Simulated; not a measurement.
Size of an impurity on the Ga site of Ga2O3: bond length against ionic radius

Calculated with a plane-wave PAW code (scalar-relativistic, PAW set soft_2), PBEsol, not measured. One Ga atom in a supercell of 40 atoms is replaced by an element of the same valence, at the host's cell, and the atoms relax from the perfect sites. The crystal:

```cif
data_structure
_symmetry_space_group_name_H-M 'C2/m'
_symmetry_Int_Tables_number 12
_cell_length_a 12.2774
_cell_length_b 3.0473
_cell_length_c 5.8105
_cell_angle_alpha 90.000
_cell_angle_beta 103.710
_cell_angle_gamma 90.000
_cell_volume 211.20
loop_
_atom_site_label
_atom_site_type_symbol
_atom_site_symmetry_multiplicity
_atom_site_Wyckoff_symbol
_atom_site_fract_x
_atom_site_fract_y
_atom_site_fract_z
_atom_site_occupancy
Ga1 Ga 4 i 0.34127 0.00000 0.68542 1
Ga2 Ga 4 i 0.40948 0.50000 0.20461 1
O1 O 4 i 0.00377 0.50000 0.74407 1
O2 O 4 i 0.32678 0.50000 0.43723 1
O3 O 4 i 0.16527 0.00000 0.10959 1
```

r is the ionic radius for 6-fold coordination (Shannon 1976; Ga: 0.62 Å), d the mean distance to the 6 O around the site (2.00 Å in the host), and E the energy that the cell gains by relaxing. Also run but left out, since the atom or its neighbours left their places, or for want of a radius or a clean state: B. Runs that failed or are kept aside for tests aren't shown.

```
impurity  r (Å)  d (Å)  E (eV)
      Al  0.535   1.94    0.16
      Sc  0.745      ?       ?
      In   0.80   2.14    1.12
      Lu  0.861   2.17    1.85
       Y   0.90   2.21    2.70
      Gd  0.938   2.25    3.71
      Bi   1.03   2.29    4.36
      La  1.032   2.34    7.25
```

Problem. What bond length does the trend give for Sc, and what did the calculation find?

Solution. A straight line d = a + b r through the 7 complete rows: the means are r = 0.871 and d = 2.191 Å; the sum of (r − mean)² is 0.1746 and that of (r − mean)(d − mean) is 0.1324, so b = 0.76 and a = 1.53 Å. The rows lie within 0.03 Å of it. For Sc the line gives 2.10 Å; the calculation gave 2.09 Å. At the radius of Ga itself the line gives 2.00 Å, against 2.00 Å in the host. The bonds take up about 76 % of the difference in radius; the lattice around the impurity holds them back.

Problem. Does the gain follow the square of the size difference?

Solution. An elastic picture has E grow as (r − r(Ga))². The best factor is 34.6 eV/Å², which follows the rows (R² = 0.88; worst Bi, 5.81 against 4.36 eV) and gives 0.54 eV for Sc; the calculation gave 0.42 eV.

Caveats: Gd without a U keeps its half-filled shell, but its 4f levels lie too near the Fermi level; one start alone; open f or d shells may hold a state above the lowest; small supercell, so strains of neighbouring images add up.

Timing: 14 of the runs behind this (inputs of 10 to 40 atoms) needed 5.8 s to 2.7 min of wall time each (median 65 s), on 8 threads of Arm Neoverse N1 or Arm Neoverse V2. For example: PBEsol single point (2 runs, 40 atoms), 5.8 to 12 s each; PBEsol cell relaxation (2 runs, 10 atoms), 15 to 31 s each; PBEsol relaxation (8 runs, 40 atoms), 56 s to 2.7 min each. Launch command: `dft run input.yaml --threads 8 --pin off --max-ram 16384MiB --backend cpu --events-out ev --progress --plain --runs-dir out`. This isn't a like-for-like benchmark. The machines were shared, and the program was a development build.
